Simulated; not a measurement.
# Ti2Sn (P6_3/mmc) in the unnamed code: band structure with HSE06

Aim: the band structure of Ti2Sn with HSE06.

Everything below comes from runs of the unnamed code. Logs are shortened: lines on timing, memory, paths and dates and some standing lists are left out, and cuts for length are marked.

## Step 1: The crystal as given

It takes space group P6_3/mmc (No. 194, hexagonal). Conventional cell: a = 4.653 Å, b = 4.653 Å, c = 5.700 Å, α = 90.00°, β = 90.00°, γ = 120.00°. Sn (site symmetry -6m2) has 11 Ti at 2.69 to 3.04 Å as nearest neighbours. Ti (site symmetry -3m) has 8 Ti at 2.85 to 3.04 Å and 6 Sn at 3.04 Å as nearest neighbours. Ti (site symmetry -6m2) is surrounded by 5 Sn at 2.69 to 2.85 Å and 6 Ti at 3.04 Å.

## Step 2: Band structure, HSE06

Contents of input:

```
crystal:
  lattice:
    - [4.653, 0.0, 0.0]
    - [-2.3265, 4.0296162038, 0.0]
    - [0.0, 0.0, 5.7]
  atoms:
    - { symbol: Sn, position: [0.6666666667, 0.3333333333, 0.75] }
    - { symbol: Sn, position: [0.3333333333, 0.6666666667, 0.25] }
    - { symbol: Ti, position: [0.0, 0.0, 0.5] }
    - { symbol: Ti, position: [0.0, 0.0, 0.0] }
    - { symbol: Ti, position: [0.6666666667, 0.3333333333, 0.25] }
    - { symbol: Ti, position: [0.3333333333, 0.6666666667, 0.75] }
hamiltonian:
  xc: hse06
  pseudopotentials: { kind: paw }
kpoints:
  mp_grid: { grid: [4, 4, 4] }
  band_path:
    path:
      - [[0.0, 0.0, 0.0], [0.5, 0.0, 0.0], [0.3333333333, 0.3333333333, 0.0], [0.0, 0.0, 0.0], [0.0, 0.0, 0.5], [0.5, 0.0, 0.5], [0.3333333333, 0.3333333333, 0.5], [0.0, 0.0, 0.5]]
      - [[0.5, 0.0, 0.5], [0.5, 0.0, 0.0]]
      - [[0.3333333333, 0.3333333333, 0.0], [0.3333333333, 0.3333333333, 0.5]]
    npoints: 4
scf:
  occupations: { method: fermi_dirac, width: 0.05 }
  n_extra_bands: 15
output:
  forces: true
  stress: true
  eigenvalues: true
  fatbands: false
```

Potentials or basis: unnamed-code PAW.

The program printed:

```text
Warning: output.stress: scf.convergence.dr2_threshold = 1e-7 eV (the SCF's general default) is looser than the 6e-10 eV advised for a printed stress (1e-10 eV for each atom of the cell: 6). What an SCF threshold leaves in a stress goes as its square root, and in the free energy as the threshold itself, and one threshold admits the most on a small cell: of the crystals measured, under no hybrid functional and no lock of the moments, on runs that ended without the residual-converged pass, on stresses that held no estimate of that error, the worst erred by over 100 MPa in a component at 1e-7 eV an atom and by under 5 at 1e-10. Set scf.convergence.dr2_threshold to 6e-10 eV or tighter. The threshold is an SCF's pass mark: one that does not reach it within its budget of iterations ends unconverged, or closes short of it on a stop that the run arms, and scf.convergence.dr2_threshold's page says what that costs each kind of run
Warning: output.stress: scf.exx.energy_threshold = 1e-6 eV is looser than the 6e-8 eV advised for a stress under a hybrid functional (1e-8 eV for each atom of the cell: 6). Every SCF of the exchange loop can meet its threshold on dr2 while the loop round them stops early: no threshold on dr2 bounds what that leaves in the stress. Set scf.exx.energy_threshold to 6e-8 eV or tighter. The threshold is the loop's pass mark: a loop that does not reach it within its budget of cycles ends unconverged, and scf.exx.energy_threshold's page has the law
scf.n_extra_bands = 15 over 38 filled bands (N_el = 76.0): the run solves 53 bands
GPUs: using 1 of 1 available (devices: 1).
Engine: dft, x86_64-unknown-linux-gnu
Pseudopotentials: kind: paw
Pseudopotential: Sn, paw, valence charge 14, recommended cutoff 420 eV (normal), Sn.paw
Pseudopotential: Ti, paw, valence charge 12, recommended cutoff 420 eV (normal), Ti.paw
Functional definition: HSE06
  parameter a = 0.25
  parameter omega = 0.11/bohr
  exchange = pbe_x - a*pbe_x_sr(omega) + a*exact_x_sr(omega)
  correlation = pbe_c
device memory: the entry about to start is reckoned to put 1.5 GiB on a device that reports 46.7 GiB free (of which the cap on the GPU budget leaves the run 18.0 GiB)
GPU FFT provider: cuFFT
GPU libraries: cuBLAS 13.8.2, cuFFT 12.4.0, cuSOLVER 12.3.4
Crystal: 6 atoms, lattice volume = 106.874 Å³
Basis set: ecut = 420 eV, 2125 PW (Γ), exchange–correlation on 64×64×80 points (8 copies of the dense FFT grid, shifted against one another)
Bands: 53, of which v1, the nominal top of the filled ones, is band 38 counted from 1 (37 counted from 0)
Symmetry: 24 space group operations
Space group: P63/mmc (ITA 194), of the structure as read, at distance tolerance 4.7e-5 Å
k-points: 12 of 64
Non-local potential: Sn, projectors of the file, l = 0: 2, l = 1: 2, l = 2: 2, l = 3: 2
Non-local potential: Ti, projectors of the file, l = 0: 3, l = 1: 2, l = 2: 3, l = 3: 1
PAW form: soft (Blöchl's): semilocal exchange-correlation on the pseudo side does not see the compensation charge
PAW frozen core: Sn, regenerated for the run's functional, and the local potential with it (the file was generated under x = pbe(κ = 0.804, μ = 0.2195149727645171), c = pbe(β = 0.06672455060314922))
PAW frozen core: Ti, regenerated for the run's functional, and the local potential with it (the file was generated under x = pbe(κ = 0.804, μ = 0.2195149727645171), c = pbe(β = 0.06672455060314922))
PAW one-centre angular grid: Sn, 590 points (default); XC on 64 Gauss nodes
PAW one-centre angular grid: Ti, 590 points (default); XC on 64 Gauss nodes
Initial density: superposition of atomic densities (neutral atoms: chi_scale 0, normalization atom), corrected by the library's trained network
Initial wavefunctions: pseudopotential atomic-orbital guess
GPU buffer pool allocated for 40960 grid points (all kernels)
GPU transforms: local potential and band sums: pruned to the plane-wave sphere, on 32×32×40
Functional: x = pbe(κ = 0.804, μ = 0.2195149727645171), c = pbe(β = 0.06672455060314922), warm-up for x = pbe(κ = 0.804, μ = 0.2195149727645171) + 0.25 (exact − pbe) at short range (hse, ω = 0.20786987370883472 Å⁻¹), c = pbe(β = 0.06672455060314922); HSE06 as pw.x's `hse` composes it (authors' and Libxc's form: `xc: wpbeh`)
SCF iter   1: F=—  HF=-22049.014091 eV  |F-HF|=—  |Δ(HF+E_count)|=         —  Δρ=5.23e-3  dr2=4.73e-2  ethr=1.77e-3  ⟨swp⟩=5.3  Hψ=2630  notcnv=0
preconditioner: auto → Kerker (q_TF=auto, 2.578 Å⁻¹)  [metal: Δε(μ)=0.064 eV  Ē_g=13.285 eV  σ=0.050 eV  W_gap=0.31  n_scr=22 (ndim 8)  ℏωp=23.8 eV  f_vac=0.000  D(μ)=2.97/eV (n_scr^D=22)]
SCF iter   2: F=—  HF=-22049.012159 eV  |F-HF|=—  |Δ(HF+E_count)|=   1.93e-3  Δρ=2.67e-3  dr2=1.37e-2  ethr=6.23e-5  ⟨swp⟩=3.5  Hψ=1268  notcnv=0  defer=2
iter 3 solved again at ethr=1.83e-7 eV; its pass at ethr=1.80e-5 eV (dr2=1.39e-4 eV) is discarded
SCF iter   3: F=—  HF=-22049.011858 eV  |F-HF|=—  |Δ(HF+E_count)|=   3.02e-4  Δρ=4.39e-4  dr2=1.23e-4  ethr=1.83e-7  ⟨swp⟩=5.2  Hψ=2944  notcnv=0
eigensolver tolerance schedule: the retry pair's looser diagonalisation over-reported the residual by 0.13 of it (diagonalisation noise at 0.13 of the residual, at the tolerance the schedule requests for it); recorded, not acted on — ethr = c·dr2/N_el stays at c = 1.0e-1
[... 54 lines left out ...]
Exchange kernel: α = 0.2500, screened, ω = 0.2079 Å⁻¹, Wigner–Seitz truncation, v(0) = 1043.6939 eV·Å³, q-mesh 4×4×4, nearest image of the exchange supercell L = 18.61 Å, pair-density grid 24×24×30, without the augmentation charges, whose exchange is taken in its separable form by FFT convolution over the k-point mesh (sized by the pseudopotential files, 27×27×40 at the most), smooth part of the exact exchange by density-matrix convolution in up to 3.33 GiB of GPU memory as planned if the GPU has room (build and FFT work areas not counted)
Frozen-core exchange: fock
SCF iter   1: F=—  HF=-22054.889628 eV  |F-HF|=—  |Δ(HF+E_count)|=         —  Δρ=4.07e-6  dr2=1.42e-8  ethr=8.52e-10  ⟨swp⟩=7.1  Hψ=1732  notcnv=0
preconditioner: auto → Kerker (q_TF=auto, 2.578 Å⁻¹)  [metal: Δε(μ)=0.071 eV  Ē_g=15.162 eV  σ=0.050 eV  W_gap=0.33  n_scr=22 (ndim 8)  ℏωp=23.8 eV  f_vac=0.000  D(μ)=1.39/eV (n_scr^D=2)]
SCF iter   2: F=—  HF=-22054.889628 eV  |F-HF|=—  |Δ(HF+E_count)|=   1.65e-8  Δρ=3.90e-6  dr2=1.58e-8  ethr=1.37e-11  ⟨swp⟩=5.3  Hψ=1534  notcnv=0  defer=1
SCF iter   3: F=-22054.889628 eV  HF=-22054.889628 eV  |F-HF|=5.59e-9  |Δ(HF+E_count)|=  8.33e-10  Δρ=2.98e-6  dr2=8.15e-9  ethr=1.37e-11  ⟨swp⟩=4.0  Hψ=1164  notcnv=0  defer=7
SCF 4 converged in 3 iterations: F = -22054.889628 eV  dr2 = 8.15e-9
  Residual-converged pass: ⟨swp⟩=3.1  Hψ=1200  notcnv=0  max |occ|·‖R‖ = 2.3e-6 eV (tolerance 2.4e-6 eV)  dr2=7.88e-9  dr2_onsite=6.16e-10  max |Δocc| = 5.3e-12
hybrid outer 3: dexx = +2.927e-8 eV, tail = 1.77e-8 eV, Δε = 2.20e-4 eV (about 8.10e-5 eV left of the loop's levels), ΔF = 1.85e-17 eV/Å (tail 9.58e-4)
device memory: the entry about to start is reckoned to put 1.1 GiB on a device that reports 33.4 GiB free (of which the cap on the GPU budget leaves the run 18.0 GiB)
NSCF: frozen V_eff on 39 k-points, pencils in batches of 32, up to order 236
hybrid SCF converged: 3 outer / 21 inner (+8 warm-up), last move |dexx| = 2.93e-8 eV, tail = 1.77e-8 eV
Stability not checked: this state was not tested for a lower state beside it, because the functional holds exact exchange (a hybrid, or Hartree-Fock), whose exchange loop this test does not read (fock_operator; see scf.lower_state_search)
Free energy (F): -22054.889628 eV
Frozen-core exchange: fock
Harris-Foulkes:  -22054.889628 eV  (|F-HF|=5.59e-9)
Internal energy: -22054.878161 eV  (E = F + TS)
E sigma→0 (E₀):  -22054.883894 eV
Entropy (-TS):   -0.011467 eV (-1.911 meV/atom)
Fermi energy:    14.859762 eV
--- Per-component energies (eV) ---
  E_band       = -801.329732
  E_kinetic    = 1471.915622
  E_local      = -4371.434727  (includes V_loc(G=0)·N_el)
  E_nonlocal   = -40.084092
  E_hartree    = 2191.293819
  E_xc         = -918.995440
  E_vxc        = -548.579717  (∫ρ·V_xc dr)
  E_exx        = -230.910223  (= α·E_x^exact, valence–valence)
  E_paw        = -12484.122503  (= ΣΔE_a)
  E_vpaw       = -1233.915897  (= ΣTr[D̂ρ^β])
  E_aug_tail   = 0.000496  (compensation charges beyond the density's cutoff)
  E_ewald      = -7672.371109
  E_core_change = -0.170006  (= ΣΔE_core)
  E_smearing   = -0.011467  (= −TS)
  E_closure    = 0.000001  (closes the sum)
  Σ components = -22054.889628   (vs F -22054.889628, Δ=0.00e0)
--- Forces (eV/Å), atoms counted from 1 ---
  atom   1  Sn     0.00000000     0.00000000     0.00000000
  atom   2  Sn     0.00000000    -0.00000000     0.00000000
  atom   3  Ti     0.00000000     0.00000000    -0.00000000
  atom   4  Ti     0.00000000     0.00000000     0.00000000
  atom   5  Ti     0.00000000     0.00000000     0.00000000
  atom   6  Ti     0.00000000    -0.00000000     0.00000000
  max |Σ_I F_I| component: 1.85e-17 eV/Å
--- Stress (GPa, compression-positive) ---
        3.236990       0.000000       0.000000
        0.000000       3.236990       0.000000
        0.000000       0.000000      -2.767466
  P = ⅓ Tr σ = 1.2355 GPa (12.355 kbar)
--- Band table (eV; the first three rows and the last of 12) ---
  k-point 0: bands = ["-47.0387", "-47.0209", "-46.8954", "-46.8532", "-21.8698", "-21.8275", "-21.7730", "-21.7386", "-21.7386", "-21.6587", "-21.6587", "-21.5053", "-21.5053", "-21.4697", "-21.4697", "-21.2994", "-8.6939", "-8.6931", "-8.6607", "-8.6607", "-8.6263", "-8.6263", "-8.6216", "-8.6216", "-8.6098", "-8.6098", "3.2628", "6.5789", "9.5803", "10.9284", "10.9284", "12.3458", "12.3458", "13.0987", "13.2566", "13.2566", "13.2956", "13.2956", "16.2259", "16.2259", "16.4842", "16.5636", "17.3759", "17.5441", "17.5441", "17.5890", "17.5890", "18.3411", "18.3411", "18.7656", "19.4312", "19.5408", "19.5408"]
  k-point 1: bands = ["-47.0357", "-47.0232", "-46.8896", "-46.8598", "-21.8659", "-21.8350", "-21.7277", "-21.7277", "-21.7045", "-21.6715", "-21.6715", "-21.4993", "-21.4993", "-21.4744", "-21.4744", "-21.3708", "-8.6866", "-8.6861", "-8.6550", "-8.6550", "-8.6309", "-8.6309", "-8.6200", "-8.6200", "-8.6114", "-8.6114", "3.6029", "5.8202", "10.2869", "11.0238", "11.0238", "11.8970", "11.8970", "13.0213", "13.3816", "13.3816", "13.5814", "13.5814", "15.3465", "16.4697", "16.4697", "16.5623", "17.5241", "17.5241", "17.5390", "17.5390", "17.8427", "17.8427", "17.9094", "18.5409", "19.5774", "19.9415", "19.9415"]
  k-point 2: bands = ["-47.0291", "-47.0291", "-46.8751", "-46.8751", "-21.8518", "-21.8518", "-21.7005", "-21.7005", "-21.7005", "-21.7005", "-21.5396", "-21.5396", "-21.4862", "-21.4862", "-21.4862", "-21.4862", "-8.6792", "-8.6792", "-8.6423", "-8.6423", "-8.6423", "-8.6423", "-8.6158", "-8.6158", "-8.6158", "-8.6158", "4.5507", "4.5507", "11.3427", "11.3427", "11.3427", "11.3427", "11.7404", "11.7404", "13.6211", "13.6211", "13.6211", "13.6211", "15.7010", "15.7010", "17.0860", "17.0860", "17.0860", "17.0860", "17.5077", "17.5077", "17.5077", "17.5077", "18.2632", "18.2632", "20.4082", "20.4082", "20.4082"]
  k-point 11: bands = ["-47.0237", "-47.0237", "-46.8802", "-46.8802", "-21.8828", "-21.8828", "-21.7183", "-21.7183", "-21.7055", "-21.7055", "-21.5405", "-21.5405", "-21.4802", "-21.4802", "-21.4487", "-21.4487", "-8.6737", "-8.6737", "-8.6416", "-8.6416", "-8.6408", "-8.6408", "-8.6290", "-8.6290", "-8.6272", "-8.6272", "5.7559", "5.7559", "9.2790", "9.2790", "10.8588", "10.8588", "12.4013", "12.4013", "14.0161", "14.0161", "14.1269", "14.1269", "15.2482", "15.2482", "15.9433", "15.9433", "16.5958", "16.5958", "17.0395", "17.0395", "17.4030", "17.4030", "17.8812", "17.8812", "18.5787", "18.5787", "20.6750"]
```

It took 2.2 min on 1 × NVIDIA H100 80GB HBM3 with 2 threads of AMD EPYC 7R13 (Zen 3), shared host; peak memory 2.6 GiB.

What came out:

* Free energy: -22054.8896 eV
* Pressure: 1.2 GPa
* Band gap on the k mesh: 0.07 eV, indirect (least direct gap 0.21 eV)
* Band gap along the path: 0.02 eV, direct

Stress tensor (GPa, compression positive):
```
 3.24  0.00  0.00
 0.00  3.24  0.00
 0.00  0.00 -2.77
```

Levels at the corners of the path, in eV from the valence-band top:
| point | band 34 | band 35 | band 36 | band 37 | band 38 | band 39 | band 40 | band 41 | band 42 | band 43 |
| --- | --- | --- | --- | --- | --- | --- | --- | --- | --- | --- |
| Γ | -1.80 | -1.64 | -1.64 | -1.60 | -1.60 | 1.33 | 1.33 | 1.59 | 1.66 | 2.48 |
| M | -2.52 | -2.33 | -1.15 | -0.75 | -0.05 | 0.39 | 0.42 | 0.44 | 0.44 | 1.44 |
| K | -1.96 | -1.60 | -1.00 | -0.91 | -0.91 | 0.63 | 0.69 | 0.69 | 0.78 | 1.46 |
| Γ | -1.80 | -1.64 | -1.64 | -1.60 | -1.60 | 1.33 | 1.33 | 1.59 | 1.66 | 2.48 |
| A | -3.16 | -1.28 | -1.28 | -1.28 | -1.28 | 0.80 | 0.80 | 2.19 | 2.19 | 2.19 |
| L | -2.93 | -1.06 | -1.06 | -0.86 | -0.86 | 0.47 | 0.47 | 0.98 | 0.98 | 1.71 |
| H | -2.40 | -0.84 | -0.84 | -0.58 | -0.58 | 0.16 | 0.16 | 0.90 | 0.90 | 1.98 |
| A | -3.16 | -1.28 | -1.28 | -1.28 | -1.28 | 0.80 | 0.80 | 2.19 | 2.19 | 2.19 |
| L | -2.93 | -1.06 | -1.06 | -0.86 | -0.86 | 0.47 | 0.47 | 0.98 | 0.98 | 1.71 |
| M | -2.52 | -2.33 | -1.15 | -0.75 | -0.05 | 0.39 | 0.42 | 0.44 | 0.44 | 1.44 |
| K | -1.96 | -1.60 | -1.00 | -0.91 | -0.91 | 0.63 | 0.69 | 0.69 | 0.78 | 1.46 |
| H | -2.40 | -0.84 | -0.84 | -0.58 | -0.58 | 0.16 | 0.16 | 0.90 | 0.90 | 1.98 |

Caveat: the k mesh misses the band edges, so the gap on the mesh is wider than the one along the path; spin-orbit coupling is left out, which moves the levels of the heavy elements; the PAW data sets come from PBE, with cores solved anew for the run's functional, which leaves a small shift of forces and pressure; the thresholds are loose for stress.
